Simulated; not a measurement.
# Notes on CuAgS

```yaml
crystal:
  lattice:
    - [4.11395, 0.00000, 0.00000]
    - [0.00000, 6.70657, 0.00000]
    - [0.00000, 0.00000, -8.07485]
  atoms:
    - { symbol: Cu, position: [0.00000, 0.43280, 0.75140] }
    - { symbol: Cu, position: [0.50000, 0.93280, 0.75140] }
    - { symbol: Cu, position: [0.00000, 0.56720, 0.25140] }
    - { symbol: Cu, position: [0.50000, 0.06720, 0.25140] }
    - { symbol: Ag, position: [0.00000, 0.99500, 0.50000] }
    - { symbol: Ag, position: [0.50000, 0.49500, 0.50000] }
    - { symbol: Ag, position: [0.00000, 0.00500, 0.00000] }
    - { symbol: Ag, position: [0.50000, 0.50500, 0.00000] }
    - { symbol: S, position: [0.00000, 0.78590, 0.75160] }
    - { symbol: S, position: [0.50000, 0.28590, 0.75160] }
    - { symbol: S, position: [0.00000, 0.21410, 0.25160] }
    - { symbol: S, position: [0.50000, 0.71410, 0.25160] }
```

Level: r2SCAN, collinear spin; 500 eV; 5×3×3 Γ-centred mesh; fermi-dirac occupations (width 0.0674 eV); the program, fixed geometry.

The state carries no moments; the state need not be the lowest.

(1) Which atom feels the largest force, and which way?

(2) Describe some of the short contacts.

(3) Is it stable against the elements?

(4) What does the stress say?

(5) Is there a gap, and of what kind?

Origin: a database entry at a rescaled volume. Caveats: the input typed no starting moments.

## Answers

(1) The largest is on S9 (and as large on other atoms): 0.11 eV/Å, components (0.00, 0.11, -0.03). It makes 66° with the line to a nearest neighbour, Cu2 at 2.28 Å.

(2) Cu–S at 2.28 Å: least valence density 0.52 e/Å³ and ELF 0.24 there. Ag–S at 2.47 Å: least valence density 0.46 e/Å³ and ELF 0.30 there. Both are smooth PAW fields, read partly inside the augmentation spheres.

(3) -0.16 eV an atom against the elements' usual phases (free molecules for gases, crystals otherwise, with no correction for O₂ or N₂), so it is bound against them; other compounds may still compete. Relaxing would lower it.

(4) The pressure is -2.8 GPa (compression positive), so with the atoms held at these fractions the cell would first shrink. The principal stresses -4.1, -2.7, -1.5 GPa differ, so its shape would change too.

(5) The gap is 0.90 eV, direct at the points sampled. A semilocal functional usually gives too small a gap.

Run time: the run behind this (12 atoms in its input) took 2.8 min on 2 threads (processor not recorded). The program was a development build.
